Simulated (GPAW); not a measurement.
# MoS2 (P6_3/mmc) in GPAW: a series of runs

The runs below take MoS2 through band structure, single point, with LDA, GLLB-SC, TB-mBJ.

All numbers are computed with GPAW 26.7.0; they aren't measurements. Logs are shortened: lines on timing, memory, paths and dates and some standing lists are left out, and cuts for length are marked. The log counts tension as positive stress, the text compression.

**What was measured.**

From “Multiwavelength excitation Raman Scattering Analysis of bulk and 2 dimensional MoS2: Vibrational properties of atomically thin MoS2 layers”, 2015, arxiv:1506.03228, for a bulk crystal of MoS2 at 300 K: band gap 1.3 eV (indirect).

The results are compared with them further down.

## Step 1: The crystal as given

It takes space group P6_3/mmc (No. 194, hexagonal). The conventional cell has a = 3.161 Å, b = 3.161 Å, c = 12.295 Å, α = 90.00°, β = 90.00°, γ = 120.00°. Around Mo (site symmetry -6m2) lie 6 S at 2.37 Å. S (site symmetry 3m) has 3 Mo at 2.37 Å as nearest neighbours.

## Step 2: Band structure, LDA, spin-orbit coupling, no magnetisation

File run.py:

```python
import numpy as np
from ase import Atoms
from ase.dft.bandgap import bandgap
from ase.io import write
from ase.units import GPa
from gpaw import GPAW, PW
from gpaw.spinorbit import soc_eigenstates

atoms = Atoms(['Mo', 'Mo', 'S', 'S', 'S', 'S'],
              cell=[[3.161, 0.0, 0.0],
                    [-1.5805, 2.7375063014, 0.0],
                    [0.0, 0.0, 12.295]],
              scaled_positions=[[0.3333333333, 0.6666666667, 0.25],
                                [0.6666666667, 0.3333333333, 0.75],
                                [0.3333333333, 0.6666666667, 0.6275],
                                [0.6666666667, 0.3333333333, 0.1275],
                                [0.3333333333, 0.6666666667, 0.8725],
                                [0.6666666667, 0.3333333333, 0.3725]],
              pbc=True)

calc = GPAW(mode=PW(600),
            xc='LDA',
            kpts={'size': (6, 6, 2), 'gamma': True},
            occupations={'name': 'fermi-dirac', 'width': 0.05},
            nbands=46,
            convergence={'density': 1e-05, 'energy': 1e-05},
            maxiter=150,
            txt='gpaw.txt')
atoms.calc = calc
energy = atoms.get_potential_energy()
forces = atoms.get_forces()
stress = atoms.get_stress()
calc.write('gs.gpw')
write('result.traj', atoms)
print(f'Energy: {energy:.6f} eV')
print('Forces (eV/A):')
print(forces.round(4))
print('Stress (GPa):', (stress / GPa).round(3))
print('Fermi level:', round(calc.get_fermi_level(), 4), 'eV')
print(f'Gap: {bandgap(calc)[0]:.4f} eV, direct: {bandgap(calc, direct=True)[0]:.4f} eV')

path = atoms.cell.bandpath('GMKGALHA,LM,KH', npoints=100, eps=1e-4)
bs_calc = calc.fixed_density(kpts=path, symmetry='off', nbands=69,
                             convergence={'bands': 'CBM+6.0', 'eigenstates': 1e-6}, txt='bands.txt')
bs = bs_calc.band_structure()
bs.write('bs.json')
print(f'Gap on the path: {bandgap(bs_calc)[0]:.4f} eV')

soc = soc_eigenstates(bs_calc, theta=90, phi=45)
np.savetxt('soc_bands.dat', soc.eigenvalues(), fmt='%.4f')
mesh = soc_eigenstates('gs.gpw', theta=90, phi=45)
np.savetxt('soc_mesh.dat', mesh.eigenvalues(), fmt='%.4f')
print('Fermi level with spin-orbit coupling:', round(mesh.fermi_level, 4), 'eV')
```

Potentials or basis: the program's PAW data sets (release 1.2.1) made for this functional, pw.

Started as:

```
> OMP_NUM_THREADS=1 python run.py
```

gpaw.txt:

```text
__  _  _
 | _ |_)|_||  |
 |__||  | ||/\| - 26.7.0

Input parameters:
  mode=PW(ecut=600.0),
  convergence={'density': 1e-05, 'energy': 1e-05},
  kpts=MonkhorstPack(size=(6, 6, 2), gamma=True),
  maxiter=150,
  nbands=46,
  occupations=Occupations(name='fermi-dirac', width=0.05),
  xc=XC(name='LDA')

Diagonalizing LCAO Hamiltonian
Converting LCAO to pw mode

        S

           Mo
        S

           S
        Mo

           S

Atoms  # Å, Bohr magnetons
|   | symbol |         x |        y |         z |    initial magnetic moments |
|---|--------|-----------|----------|-----------|-----------------------------|
| 0 |     Mo | -0.000000 | 1.825004 |  3.073750 | ( 0.0000,  0.0000,  0.0000) |
| 1 |     Mo |  1.580500 | 0.912502 |  9.221250 | ( 0.0000,  0.0000,  0.0000) |
| 2 |      S | -0.000000 | 1.825004 |  7.715112 | ( 0.0000,  0.0000,  0.0000) |
| 3 |      S |  1.580500 | 0.912502 |  1.567613 | ( 0.0000,  0.0000,  0.0000) |
| 4 |      S | -0.000000 | 1.825004 | 10.727388 | ( 0.0000,  0.0000,  0.0000) |
| 5 |      S |  1.580500 | 0.912502 |  4.579887 | ( 0.0000,  0.0000,  0.0000) |

Unit cell  # Å
| periodic |         x |        y |         z |   lengths |     angles |
|----------|-----------|----------|-----------|-----------|------------|
|      yes |  3.161000 | 0.000000 |  0.000000 |  3.161000 |  90.000000 |
|      yes | -1.580500 | 2.737506 |  0.000000 |  3.161000 |  90.000000 |
|      yes |  0.000000 | 0.000000 | 12.295000 | 12.295000 | 120.000000 |

Number of symmetries: 12
Symmetry operations  # r_c * U_cc + t_c -> r_c
|    | kind |            matrix            |
|----|------|------------------------------|
|  0 |  σ   |  1, 1, 0,  0,-1, 0,  0, 0, 1 |
|  1 |  S6  |  1, 1, 0, -1, 0, 0,  0, 0,-1 |
|  2 |  E   |  1, 0, 0,  0, 1, 0,  0, 0, 1 |
|  3 |  C2  |  1, 0, 0, -1,-1, 0,  0, 0,-1 |
|  4 |  C2  |  0, 1, 0,  1, 0, 0,  0, 0,-1 |
|  5 |  C3  |  0, 1, 0, -1,-1, 0,  0, 0, 1 |
|  6 |  S6  |  0,-1, 0,  1, 1, 0,  0, 0,-1 |
|  7 |  σ   |  0,-1, 0, -1, 0, 0,  0, 0, 1 |
|  8 |  σ   | -1, 0, 0,  1, 1, 0,  0, 0, 1 |
|  9 |  i   | -1, 0, 0,  0,-1, 0,  0, 0,-1 |
| 10 |  C3  | -1,-1, 0,  1, 0, 0,  0, 0, 1 |
| 11 |  C2  | -1,-1, 0,  0, 1, 0,  0, 0,-1 |

BZ-sampling:
  Number of BZ points: 72
  Number of IBZ points: 14

  Monkhorst-Pack size: [6, 6, 2]
  Monkhorst-Pack shift: [0.08333333333333333, 0.08333333333333333, 0.25]

K-points  # in reciprocal-cell coordinates
|     |                                coordinates |     weight |
|-----|--------------------------------------------|------------|
|   0 | (  0.00000000,   0.00000000,   0.00000000) | 0.01388889 |
|   1 | (  0.00000000,   0.00000000,   0.50000000) | 0.01388889 |
|   2 | (  0.16666667,   0.00000000,   0.00000000) | 0.08333333 |
|   3 | (  0.16666667,   0.00000000,   0.50000000) | 0.08333333 |
|   4 | (  0.33333333,  -0.16666667,   0.00000000) | 0.08333333 |
|   5 | (  0.33333333,  -0.16666667,   0.50000000) | 0.08333333 |
|   6 | (  0.33333333,   0.00000000,   0.00000000) | 0.08333333 |
|   7 | (  0.33333333,   0.00000000,   0.50000000) | 0.08333333 |
|   8 | (  0.33333333,   0.33333333,   0.00000000) | 0.02777778 |
|   9 | (  0.33333333,   0.33333333,   0.50000000) | 0.02777778 |
| ... |                                            |            |
|  13 | (  0.50000000,   0.50000000,   0.50000000) | 0.04166667 |

Plane wave coefficients: 3566
Cutoff: 600.0 eV

Spin-components: 1 (collinear spins)
Bands:           46
Projectors:      32
Spin-degeneracy: 2
Datatype:        complex128

Parallelization:
  kpt:    1
  domain: 1
  band:   1

Density:
  Valence electrons: 52.0
  Components: 1
  Grid points: [18 18 70]
  Charge: 0.0  # |e|

Potential:
  Grid points: [18 18 70]

species:
  Mo:
    name:    Molybdenum
    Z:       42.0
    valence: 14
    core:    28
    charge:  0.0  # [|e|]
    compensation charges:
      type: gauss
      rc: 0.38  # [Å]
      lmax: 2
    cutoffs:
      filter: 2.16  # [Å]
      core: 1.42  # [Å]
    projectors
    | kind |    occ | energy [eV] | rcut [Å] |
    |------|--------|-------------|----------|
    |   4s |  2.000 |     -64.384 |    1.238 |
    |   5s |  1.000 |      -4.319 |    1.238 |
    |   4p |  6.000 |     -38.595 |    1.296 |
    |   5p |  0.000 |      -1.161 |    1.296 |
    |   4d |  5.000 |      -3.933 |    1.296 |
    |    d |        |      23.278 |    1.296 |

    Using partial waves for Mo as LCAO basis

  S:
    name:    Sulfur
    Z:       16.0
    valence: 6
    core:    10
    charge:  0.0  # [|e|]
    compensation charges:
      type: gauss
      rc: 0.24  # [Å]
      lmax: 2
    cutoffs:
      filter: 1.77  # [Å]
      core: 1.66  # [Å]
    projectors
    | kind |    occ | energy [eV] | rcut [Å] |
    |------|--------|-------------|----------|
    |   3s |  2.000 |     -17.278 |    0.974 |
    |   3p |  4.000 |      -7.106 |    0.979 |
    |    s |        |       9.933 |    0.974 |
    |    p |        |      20.105 |    0.979 |
    |    d |        |       0.000 |    0.900 |

    Using partial waves for S as LCAO basis

Reference energy: -263337.961849  # eV

eigensolver:
  PPCG
  Converge bands: occupied
  niter=2

density mixing:
  MSR1-Mixer
  Pratt-step length: 0.05
  Maximum mixing coefficient: 0.75
  Old densities: 10
  SVD Regularization: 0.005
  Good broyden scale: 1.0
  Trust region scale: 1.0
  Backstep threshold: 4.0
  History deletion threshold: 6.0
  Fourier metric: weight=20.0, sigma=0.015

occupation numbers:
  Fermi-Dirac:
    width: 0.0500  # eV

poisson solver:
  ecut: 4800.0  # eV

xc functional:
  name: None

convergence criteria:
- Maximum integral of absolute [dens]ity change: 1e-05 electrons / valence electron
- Maximum [total energy] change in last 3 cyles: 1e-05 eV / valence electron
- Maximum integral of absolute [eigenst]ate change: 4e-08 eV^2 / valence electron
maximum number of iterations: 150

SCF iterations
|iter     | |      energy | eigst |  dens |
|---------|-|-------------|-------|-------|
|iter:   1| |  -52.517882 | +0.60 |       |
|iter:   2| |  -51.843158 | -1.11 | -1.00 |
|iter:   3| |  -49.864762 | -1.12 | -1.07 |
|iter:   4| |  -49.685435 | -1.95 | -1.46 |
|iter:   5| |  -49.665384 | -2.54 | -1.79 |
|iter:   6| |  -49.701743 | -2.91 | -2.07 |
|iter:   7| |  -49.652551 | -3.20 | -2.06 |
|iter:   8| |  -49.652542 | -5.01 | -3.03 |
|iter:   9| |  -49.652545c| -5.98 | -3.45 |
|iter:  10| |  -49.652545c| -7.35 | -4.38 |
|iter:  11| |  -49.652545c| -7.77c| -4.85 |
|iter:  12| |  -49.652545c| -8.42c| -5.49c|

Converged in 12 steps
Energy contributions relative to reference atoms: (reference = -263337.961849)

Energy contributions:
  Kinetic:           8.845889
  Coulomb:         -18.486399
  Zero:             -0.244926
  External:          0.000000
  Xc:              -39.767070
  Entropy:          -0.000078
  Spinorbit:         0.000000
  ----------------------------
  Free energy:     -49.652584
  Extrapolated:    -49.652545

dipole moment: (0.000001, 0.000002, 0.000007)  # |e|*Ang

Fermi level: 8.477
Eigenvalues  # (at kpt = [0.000, 0.000, 0.000])
| band index |      eig [eV] | occ [0-2] |
|------------|---------------|-----------|
|          0 |       -53.372 |     2.000 |
|        ... |               |           |
|         18 |         4.676 |     2.000 |
|         19 |         5.606 |     2.000 |
|         20 |         5.606 |     2.000 |
|         21 |         5.642 |     2.000 |
|         22 |         5.642 |     2.000 |
|         23 |         6.899 |     2.000 |
[... 8 lines left out ...]
|         32 |        10.651 |     0.000 |
|         33 |        10.651 |     0.000 |
|        ... |               |           |
|         45 |        20.551 |     0.000 |

Gap: 0.667 eV
Transition (v -> c):
  (s=0, k=0, n=25, [0.00, 0.00, 0.00]) -> (s=0, k=8, n=26, [0.33, 0.33, 0.00])
Direct/indirect transitions are different
Direct gap: 1.563 eV
Transition at: (s=0, k=8, n=25, [0.33, 0.33, 0.00])

Forces  # eV/Ang
|        x |        y |        z |
|----------|----------|----------|
| -0.00000 | -0.00000 |  0.00002 |  # Mo   0
| -0.00000 |  0.00000 | -0.00002 |  # Mo   1
| -0.00000 |  0.00000 | -0.69500 |  # S    2
|  0.00000 |  0.00000 | -0.69505 |  # S    3
|  0.00000 | -0.00000 |  0.69505 |  # S    4
|  0.00000 | -0.00000 |  0.69500 |  # S    5

Stress tensor  # eV/Ang^3
|         x |         y |         z |
|-----------|-----------|-----------|
|  0.011142 | -0.000000 |  0.000000 |
| -0.000000 |  0.011142 |  0.000000 |
|  0.000000 |  0.000000 | -0.031517 |

# Writing to gs.gpw (mode='')
```

Run time: 6.2 min. Hardware: 1 thread of AMD EPYC 7R43 (Zen 3), shared host; peak memory 0.83 GiB.

What came out:

```yaml
Free_energy: -49.6526 eV
Pressure: 0.5 GPa
Largest_force: 0.695 eV/Å
Band_gap_on_the_k_mesh: 0.66 eV, indirect (least direct gap 1.52 eV)
Band_gap_along_the_path: 0.66 eV, indirect (least direct gap 1.52 eV)
```

Forces on the atoms (eV/Å):
```
Mo   0.000  0.000  0.000
Mo   0.000  0.000  0.000
S    0.000  0.000 -0.695
S    0.000  0.000 -0.695
S    0.000  0.000  0.695
S    0.000  0.000  0.695
```

Levels at the corners of the path, in eV from the valence-band top:
| point | band 50 | band 51 | band 52 | band 53 | band 54 | band 55 |
| --- | --- | --- | --- | --- | --- | --- |
| Γ | -1.18 | 0.00 | 0.00 | 1.91 | 1.92 | 1.93 |
| M | -1.59 | -1.46 | -1.46 | 1.33 | 1.33 | 1.38 |
| K | -1.07 | -0.86 | -0.86 | 0.66 | 0.66 | 0.66 |
| Γ | -1.18 | 0.00 | 0.00 | 1.91 | 1.92 | 1.93 |
| A | -0.29 | -0.29 | -0.29 | 1.92 | 1.92 | 1.92 |
| L | -1.51 | -1.51 | -1.51 | 1.35 | 1.35 | 1.35 |
| H | -1.05 | -0.90 | -0.90 | 0.66 | 0.66 | 0.66 |
| A | -0.29 | -0.29 | -0.29 | 1.92 | 1.92 | 1.92 |
| L | -1.51 | -1.51 | -1.51 | 1.35 | 1.35 | 1.35 |
| M | -1.59 | -1.46 | -1.46 | 1.33 | 1.33 | 1.38 |
| K | -1.07 | -0.86 | -0.86 | 0.66 | 0.66 | 0.66 |
| H | -1.05 | -0.90 | -0.90 | 0.66 | 0.66 | 0.66 |

Caveat: spin-orbit coupling was added after a scalar SCF, so levels and gaps hold it while energy, forces, pressure and moments don't; this program's spin-orbit splittings come out too wide for heavy elements.

## Step 3: Single point, GLLB-SC

File run.py:

```python
from ase import Atoms
from ase.dft.bandgap import bandgap
from ase.io import write
from gpaw import GPAW, PW

atoms = Atoms(['Mo', 'Mo', 'S', 'S', 'S', 'S'],
              cell=[[3.161, 0.0, 0.0],
                    [-1.5805, 2.7375063014, 0.0],
                    [0.0, 0.0, 12.295]],
              scaled_positions=[[0.3333333333, 0.6666666667, 0.25],
                                [0.6666666667, 0.3333333333, 0.75],
                                [0.3333333333, 0.6666666667, 0.6275],
                                [0.6666666667, 0.3333333333, 0.1275],
                                [0.3333333333, 0.6666666667, 0.8725],
                                [0.6666666667, 0.3333333333, 0.3725]],
              pbc=True)

calc = GPAW(mode=PW(600),
            xc='GLLBSC',
            kpts={'size': (6, 6, 2), 'gamma': True},
            occupations={'name': 'fermi-dirac', 'width': 0.05},
            nbands=46,
            convergence={'density': 1e-05, 'energy': 1e-05},
            maxiter=150,
            txt='gpaw.txt')
atoms.calc = calc
energy = atoms.get_potential_energy()
calc.write('gs.gpw')
write('result.traj', atoms)
print('Fermi level:', round(calc.get_fermi_level(), 4), 'eV')
print(f'Gap: {bandgap(calc)[0]:.4f} eV, direct: {bandgap(calc, direct=True)[0]:.4f} eV')
```

Potentials or basis: the program's PAW data sets (release 1.2.1) made for this functional, pw.

Started as:

```
> OMP_NUM_THREADS=1 python run.py
```

It took 58 s on 1 thread of AMD EPYC 7R43 (Zen 3), shared host; peak memory 0.23 GiB.

Results (log left out):

```
Band gap on the k mesh, Kohn-Sham part alone : 0.79 eV, indirect (least direct gap 1.56 eV)
```

Levels at points of the mesh, in eV from the valence-band top:
```csv
k point,band 22,band 23,band 24,band 25,band 26,band 27,band 28,band 29,band 30,band 31
"(0.00, 0.00, 0.00)",-2.48,-2.48,-1.34,-1.08,0.00,2.14,2.14,2.15,2.15,2.43
"(0.00, 0.00, 0.50)",-2.50,-2.50,-2.50,-0.28,-0.28,2.14,2.14,2.14,2.14,2.51
"(0.50, 0.50, 0.00)",-2.53,-1.99,-1.85,-1.53,-1.40,1.52,1.57,2.01,2.20,3.10
"(0.50, 0.50, 0.50)",-2.64,-1.92,-1.92,-1.46,-1.46,1.54,1.54,2.11,2.11,3.41
```

Caveat: a model potential gives levels but no total energy.

## Step 4: Single point, TB-mBJ

Changes to run.py since step 3:

```diff
@@ -18,3 +18,3 @@
 calc = GPAW(mode=PW(600),
-            xc='GLLBSC',
+            xc='TB09',
             kpts={'size': (6, 6, 2), 'gamma': True},
@@ -23,2 +23,3 @@
             convergence={'density': 1e-05, 'energy': 1e-05},
+            eigensolver='cg',
             maxiter=150,
```

Potentials or basis: GPAW PAW data sets for LDA (gpaw-data 1.2.1), pw.

Started as:

```
> OMP_NUM_THREADS=1 python run.py
```

Run time: 8 min. Hardware: 1 thread of AMD EPYC 7R43 (Zen 3), shared host; peak memory 0.34 GiB.

It converged, with:

```
Band gap on the k mesh : 0.86 eV, indirect (least direct gap 1.63 eV)
```

Levels at points of the mesh, in eV from the valence-band top:
| k point | band 24 | band 25 | band 26 | band 27 | band 28 | band 29 |
| --- | --- | --- | --- | --- | --- | --- |
| (0.00, 0.00, 0.00) | -1.39 | -0.98 | 0.00 | 2.17 | 2.17 | 2.19 |
| (0.00, 0.00, 0.50) | -2.52 | -0.27 | -0.27 | 2.18 | 2.18 | 2.18 |
| (0.50, 0.50, 0.00) | -1.94 | -1.39 | -1.30 | 1.48 | 1.52 | 2.03 |
| (0.50, 0.50, 0.50) | -2.01 | -1.34 | -1.34 | 1.50 | 1.50 | 2.12 |

Caveat: a model potential gives levels but no total energy; the PAW data sets were made with another functional, which shifts forces and pressure a little.

## Step 5: The runs side by side

| task | level | potentials or basis | spin | band path | band points | spin axis theta (degrees) | spin axis phi (degrees) | soc after scf | gap on the mesh (eV) |
| --- | --- | --- | --- | --- | --- | --- | --- | --- | --- |
| band structure | LDA | the program's PAW data sets (release 1.2.1) made for this functional, pw | SOC, no magnetisation | GMKGALHA,LM,KH | 100 | 90 | 45 | second variation | 0.66 |
| single point | GLLB-SC | the program's PAW data sets (release 1.2.1) made for this functional, pw | off | - | - | - | - | - | - |
| single point | TB-mBJ | GPAW PAW data sets for LDA (gpaw-data 1.2.1), pw | off | - | - | - | - | - | 0.86 |

Alike in all rows: cell as given; k mesh 6 × 6 × 2; cutoff (eV) 600; smearing fermi-dirac 0.05 eV.

Caveats: a model potential gives levels but no total energy (some runs); spin-orbit coupling was added after a scalar SCF, so levels and gaps hold it while energy, forces, pressure and moments don't (some runs); this program's spin-orbit splittings come out too wide for heavy elements (some runs); the PAW data sets were made with another functional, which shifts forces and pressure a little (some runs).

Total energies depend on the potentials used, so only differences within one code and one set of settings carry meaning.

## Step 6: Comparison with measurements

Step 2. Against the measured gap of MoS2, 1.3 eV (indirect; 300 K; “Multiwavelength excitation Raman Scattering Analysis of bulk and 2 dimensional MoS2: Vibrational properties of atomically thin MoS2 layers”, 2015, arxiv:1506.03228), the calculated 0.66 eV is off by -0.64 eV. The value is that of LDA, without temperature or zero-point motion. Semilocal functionals fall short of measured gaps as a rule.

Step 3. The gap isn't set beside the deposited one, since the derivative discontinuity is missing.

Step 4. Measured gap of MoS2: 1.3 eV (indirect; 300 K; “Multiwavelength excitation Raman Scattering Analysis of bulk and 2 dimensional MoS2: Vibrational properties of atomically thin MoS2 layers”, 2015, arxiv:1506.03228). This calculation gives 0.86 eV (-0.44 eV). Spin-orbit coupling on Mo is left out. The value is that of TB-mBJ on a finite k mesh, which can miss the band edges, without temperature or zero-point motion.
